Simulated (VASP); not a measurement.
# CaMg2Bi2 (P-3m1) in VASP: a series of runs

Aim: see how the results for CaMg2Bi2 move with the level of theory and the settings. Levels: PBEsol, PBE. Tasks: relaxation of cell and atoms.

Everything below comes from runs of VASP 6.6.1. Logs are shortened: lines on timing, memory, paths and dates and some standing lists are left out, and cuts for length are marked.

## 1. Starting point

Symmetry: P-3m1, No. 164, trigonal system. The conventional cell has a = 4.730 Å, b = 4.730 Å, c = 7.680 Å, α = 90.00°, β = 90.00°, γ = 120.00°. Around Ca (site symmetry -3m) lie 6 Bi at 3.30 Å. Around Mg (site symmetry 3m) lie 4 Bi at 2.90 to 2.98 Å. Around Bi (site symmetry 3m) lie 4 Mg at 2.90 to 2.98 Å and 3 Ca at 3.30 Å.

## 2. Relaxation of cell and atoms, PBEsol

Input file INCAR:

```
SYSTEM = CaMg2Bi2
  ALGO = Normal
  EDIFF = 1E-6
  EDIFFG = -0.01
  ENCUT = 600
  GGA = PS
  IBRION = 2
  ISIF = 3
  ISMEAR = 0
  LASPH = .TRUE.
  LCHARG = .FALSE.
  LREAL = .FALSE.
  LWAVE = .FALSE.
  NELM = 80
  NSW = 90
  PREC = Accurate
  SIGMA = 0.03
```

Input file KPOINTS:

```
k-points
0
G
  9 9 4
  0 0 0
```

Input file POSCAR:

```
CaMg2Bi2
1.0
    4.7300000000      0.0000000000      0.0000000000
   -2.3650000000      4.0963001599      0.0000000000
    0.0000000000      0.0000000000      7.6800000000
Ca Mg Bi
1 2 2
Direct
    0.0000000000      0.0000000000      0.0000000000
    0.3333333333      0.6666666667      0.6299000000
    0.6666666667      0.3333333333      0.3701000000
    0.3333333333      0.6666666667      0.2422000000
    0.6666666667      0.3333333333      0.7578000000
```

Potentials or basis: VASP PAW PBE potentials, release 64 (Ca_sv, Mg, Bi_d).

Command:

```bash
$ cat potpaw_PBE.64/Ca_sv/POTCAR potpaw_PBE.64/Mg/POTCAR potpaw_PBE.64/Bi_d/POTCAR > POTCAR
$ mpirun -np 1 vasp_std > vasp.out
```

OUTCAR:

```text
SYSTEM = CaMg2Bi2
   EDIFF = 1E-6
   EDIFFG = -0.01
   ENCUT = 600
   GGA = PS
   IBRION = 2
   ISIF = 3
   ISMEAR = 0
   LASPH = .TRUE.
   LREAL = .FALSE.
   NELM = 80
   NSW = 90
   PREC = Accurate

 ion  position               nearest neighbor table
   1  0.000  0.000  0.000-   4 3.30   5 3.30   4 3.30   5 3.30   5 3.30   4 3.30
   2  0.333  0.667  0.630-   5 2.90   5 2.90   5 2.90   4 2.98   3 3.38   3 3.38   3 3.38
   3  0.667  0.333  0.370-   4 2.90   4 2.90   4 2.90   5 2.98   2 3.38   2 3.38   2 3.38
   4  0.333  0.667  0.242-   3 2.90   3 2.90   3 2.90   2 2.98   1 3.30   1 3.30   1 3.30
   5  0.667  0.333  0.758-   2 2.90   2 2.90   2 2.90   3 2.98   1 3.30   1 3.30   1 3.30

  LATTYP: Found a hexagonal cell.
 ALAT       =     4.7300000000
 C/A-ratio  =     1.6236786469

  Lattice vectors:

 A1 = (   4.7300000000,   0.0000000000,   0.0000000000)
 A2 = (  -2.3650000000,   4.0963001599,   0.0000000000)
 A3 = (   0.0000000000,   0.0000000000,   7.6800000000)

Analysis of symmetry for initial positions (statically):
=====================================================================
 Subroutine PRICEL returns:
 Original cell was already a primitive cell.

 Routine SETGRP: Setting up the symmetry group for a
 hexagonal supercell.

 Subroutine GETGRP returns: Found 12 space group operations
 (whereof 12 operations were pure point group operations)
 out of a pool of 24 trial point group operations.

The static configuration has the point symmetry D_3d.

Analysis of symmetry for dynamics (positions and initial velocities):
=====================================================================
 Subroutine PRICEL returns:
 Original cell was already a primitive cell.

 Routine SETGRP: Setting up the symmetry group for a
 hexagonal supercell.

 Subroutine GETGRP returns: Found 12 space group operations
 (whereof 12 operations were pure point group operations)
 out of a pool of 24 trial point group operations.

The dynamic configuration has the point symmetry D_3d.

 Subroutine INISYM returns: Found 12 space group operations
 (whereof 12 operations are pure point group operations),
 and found     1 'primitive' translations

----------------------------------------------------------------------------------------

                                     Primitive cell

  volume of cell :     148.8038

  direct lattice vectors                    reciprocal lattice vectors
     4.730000000  0.000000000  0.000000000     0.211416490  0.122061368  0.000000000
    -2.365000000  4.096300160  0.000000000     0.000000000  0.244122735  0.000000000
     0.000000000  0.000000000  7.680000000     0.000000000  0.000000000  0.130208333

  length of vectors
     4.730000000  4.730000000  7.680000000     0.244122735  0.244122735  0.130208333

  position of ions in fractional coordinates (direct lattice)
     0.000000000  0.000000000  0.000000000
     0.333333333  0.666666667  0.629900000
     0.666666667  0.333333333  0.370100000
     0.333333333  0.666666667  0.242200000
     0.666666667  0.333333333  0.757800000

  ion indices of the primitive-cell ions
   primitive index   ion index
                 1           1
                 2           2
                 3           3
                 4           4
                 5           5

----------------------------------------------------------------------------------------

 KPOINTS: k-points

Automatic generation of k-mesh.
 Grid dimensions read from file:
 generate k-points for:    9    9    4

 Generating k-lattice:

  Cartesian coordinates                     Fractional coordinates (reciprocal lattice)
     0.023490721  0.013562374  0.000000000     0.111111111 -0.000000000  0.000000000
     0.000000000  0.027124748  0.000000000     0.000000000  0.111111111  0.000000000
     0.000000000  0.000000000  0.032552083     0.000000000  0.000000000  0.250000000

  Length of vectors
     0.027124748  0.027124748  0.032552083

  Shift w.r.t. Gamma in fractional coordinates (k-lattice)
     0.000000000  0.000000000  0.000000000

 Subroutine IBZKPT returns following result:
 ===========================================

 Found     43 irreducible k-points:

 Following reciprocal coordinates:
            Coordinates               Weight
  0.000000  0.000000  0.000000      1.000000
  0.111111  0.000000  0.000000      6.000000
  0.222222  0.000000  0.000000      6.000000
  0.333333  0.000000  0.000000      6.000000
  0.444444  0.000000  0.000000      6.000000
  0.111111  0.111111  0.000000      6.000000
[... 16 lines left out ...]
  0.222222  0.111111  0.250000     12.000000
 -0.111111  0.333333  0.250000     12.000000
 [... further k-points ...]
   k-points           NKPTS =     43   k-points in BZ     NKDIM =     43   number of bands    NBANDS=     26
   number of dos      NEDOS =    301   number of ions     NIONS =      5
   total plane-waves  NPLWV = 102400
   dimension x,y,z NGX =    40 NGY =   40 NGZ =   64
   dimension x,y,z NGXF=    80 NGYF=   80 NGZF=  128
   ions per type =               1   2   2
   NGX,Y,Z   is equivalent  to a cutoff of  14.06, 14.06, 13.85 a.u.
   NGXF,Y,Z  is equivalent  to a cutoff of  28.12, 28.12, 27.71 a.u.
 SYSTEM =  CaMg2Bi2
   PREC   = accura    normal or accurate (medium, high low for compatibility)
   ISTART =      0    job   : 0-new  1-cont  2-samecut
   ICHARG =      2    charge: 1-file 2-atom 10-const
   ISPIN  =      1    spin polarized calculation?
   LNONCOLLINEAR =      F non collinear calculations
   LSORBIT =      F    spin-orbit coupling
   LASPH  =      T    aspherical Exc in radial PAW
   ENCUT  =  600.0 eV  44.10 Ry    6.64 a.u.   9.45  9.45 15.34*2*pi/ulx,y,z
   NELM   =     80;   NELMIN=  2; NELMDL= -5     # of ELM steps
   EDIFF  = 0.1E-05   stopping-criterion for ELM
   LREAL  =      F    real-space projection
   EDIFFG = -.1E-01   stopping-criterion for IOM
   NSW    =     90    number of steps for IOM
   IBRION =      2    ionic relax: 0-MD 1-quasi-New 2-CG
   NFREE  =      1    steps in history (QN), initial steepest desc. (CG)
   ISIF   =      3    stress and relaxation
   ISYM   =      2    0-nonsym 1-usesym 2-fastsym
   POTIM  = 0.5000    time-step for ionic-motion
   TEBEG  =    0.0;   TEEND  =   0.0 temperature during run
   PSTRESS=    0.0 pullay stress
   NELECT =      44.0000    total number of electrons
   NUPDOWN=      -1.0000    fix difference up-down
   EMIN   =  10.00;   EMAX   =-10.00  energy-range for DOS
   EFERMI =   0.00;   METHOD = LEGACY
   ISMEAR =     0;   SIGMA  =   0.03  broadening in eV -4-tet -1-fermi 0-gaus
   EFERMI_NEDOS =   21; number of points for ismear=-14 and -15
   IALGO  =     38    algorithm
   IMIX   =      4    mixing-type and parameters
     AMIX     =   0.40;   BMIX     =  1.00
     AMIX_MAG =   1.60;   BMIX_MAG =  1.00
  volume/ion in A,a.u.               =      29.76       200.84
  Fermi-wavevector in a.u.,A,eV,Ry     =   1.090656  2.061040 16.184537  1.189530
  Thomas-Fermi vector in A             =   2.226885
   LORBIT       =      0    0 simple, 1 ext, 2 COOP (PROOUT), +10 PAW based schemes
   GGA     = PS    functional components
   LHFCALC =     F    Hartree Fock is set to
   AEXX    =    0.0000 exact exchange contribution
   IVDW    =     0    specifies the selected vdW correction
   LEPSILON=     F    determine dielectric tensor
   LRPA    =     F    only Hartree local field effects (RPA)
 conjugate gradient relaxation of ions
 non-spin polarized calculation
 Gauss-broadening in eV      SIGMA  =   0.03
  energy-cutoff  :      600.00
  volume of cell :      148.80
 maximum number of plane-waves:      4992
 NGX is ok and might be reduce to    40
   NGX = 19   NGY = 19   NGZ = 31

--------------------------------------- Ionic step        1  -------------------------------------------

 number of electron      43.9999999 magnetization

 Free energy of the ion-electron system (eV)
  ---------------------------------------------------
  ext. energy  EPLUGINS =         0.00000000
  ---------------------------------------------------
  free energy    TOTEN  =       -17.05940894 eV

  energy without entropy =      -17.05940894  energy(sigma->0) =      -17.05940894

------------------------ aborting loop because EDIFF is reached ----------------------------------------

  FORCE on cell =-STRESS in cart. coord.  units (eV):
  Direction    XX          YY          ZZ          XY          YZ          ZX
  --------------------------------------------------------------------------------------
  -------------------------------------------------------------------------------------
  Total       -0.0813962     -0.0813962     -0.4032370     -0.0000000      0.0000000      0.0000000
  in kB       -0.8763965     -0.8763965     -4.3416706     -0.0000000      0.0000000      0.0000000
  external PRESSURE =      -2.0314879 kB  Pullay stress =       0.0000000 kB
[... 219 lines left out ...]
  energy  without entropy=      -17.0666175557  energy(sigma->0) =      -17.06661756

--------------------------------------- Ionic step        7  -------------------------------------------

 number of electron      43.9999991 magnetization

 Free energy of the ion-electron system (eV)
  ---------------------------------------------------
  ext. energy  EPLUGINS =         0.00000000
  ---------------------------------------------------
  free energy    TOTEN  =       -17.06668603 eV

  energy without entropy =      -17.06668603  energy(sigma->0) =      -17.06668603

 E-fermi :   4.5662     XC(G=0):  -9.0228

 val. band max:        4.3364696146   @ k =   0.0000   0.0000   0.0000
 cond. band min:       4.8421811579   @ k =   0.0000   0.0000   0.0000
 fundamental gap:      0.5057115433
 Fermi energy:         4.5661534725

 k-point     1 :       0.0000    0.0000    0.0000
  band No.  band energies     occupation
      1     -37.0274      2.00000
      2     -18.1562      2.00000
      3     -18.1562      2.00000
      4     -18.1409      2.00000
      5     -17.6635      2.00000
      6     -17.6635      2.00000
[... 685 lines left out ...]
     25       6.6518      0.00000
     26       6.8798      0.00000

 [... further k-points ...]
[... 5 lines left out ...]
  --------------------------------------------------------------------------------------
  -------------------------------------------------------------------------------------
  Total       -0.0058614     -0.0058614      0.0428321     -0.0000000     -0.0000000      0.0000000
  in kB       -0.0637198     -0.0637198      0.4656277     -0.0000000     -0.0000000      0.0000000
  external PRESSURE =       0.1127293 kB  Pullay stress =       0.0000000 kB
[... 20 lines left out ...]
  FREE ENERGIE OF THE ION-ELECTRON SYSTEM (eV)
  ---------------------------------------------------
  free  energy   TOTEN  =       -17.0666860326 eV

  energy  without entropy=      -17.0666860326  energy(sigma->0) =      -17.06668603

 reached required accuracy - stopping structural energy minimisation
```

Run time: 6.4 min. Hardware: 1 thread of Intel Xeon 6975P-C (Granite Rapids), shared host; peak memory 0.48 GiB.

Results:

| Item | Value |
| --- | --- |
| Free energy | -17.0667 eV |
| Relaxed volume | 29.48 Å³/atom |
| Relaxed cell | a = 4.734 Å, b = 4.734 Å, c = 7.594 Å, α = 90.00°, β = 90.00°, γ = 120.00° |
| Space group after relaxing (to 0.05 Å) | P-3m1 (No. 164) |
| Energy gained by relaxing | 1.5 meV/atom |
| Ionic steps | 7 |
| Pressure after relaxing | 0.0 GPa |
| Largest force after relaxing | 0.004 eV/Å |
| Band gap on the k mesh | 0.51 eV, direct |

Forces on the atoms (eV/Å):
```
Ca   0.000  0.000  0.000
Mg   0.000  0.000  0.000
Mg   0.000  0.000  0.000
Bi   0.000  0.000 -0.004
Bi   0.000  0.000  0.004
```

Step by step:
```tsv
step	energy change (eV)	largest force (eV/Å)	pressure (GPa)	volume (Å³)
1	0.0000	0.1387	-0.20	148.80
2	-0.0029	0.1246	-0.03	147.99
3	-0.0047	0.1002	0.31	146.58
4	-0.0066	0.0527	0.17	146.94
5	-0.0072	0.0079	0.03	147.29
6	-0.0072	0.0061	0.03	147.30
7	-0.0073	0.0036	0.01	147.38
```

Final structure:
```xyz
5
Lattice="4.7340 0.0000 0.0000 -2.3670 4.0997 0.0000 0.0000 0.0000 7.5939" Properties=species:S:1:pos:R:3 pbc="T T T"
Ca   -2.3670    4.0997    0.0000
Mg    0.0000    2.7331    4.7762
Mg    2.3670    1.3666    2.8177
Bi    0.0000    2.7331    1.8032
Bi    2.3670    1.3666    5.7906
```

Caveat: the PAW data sets were made with another functional, which shifts forces and pressure a little; spin-orbit coupling is left out, which as a rule narrows the gap of such compounds by several tenths of an eV; an odd mesh through Γ misses points on the zone boundary, where band edges often lie.

[end of part 1 of 3]
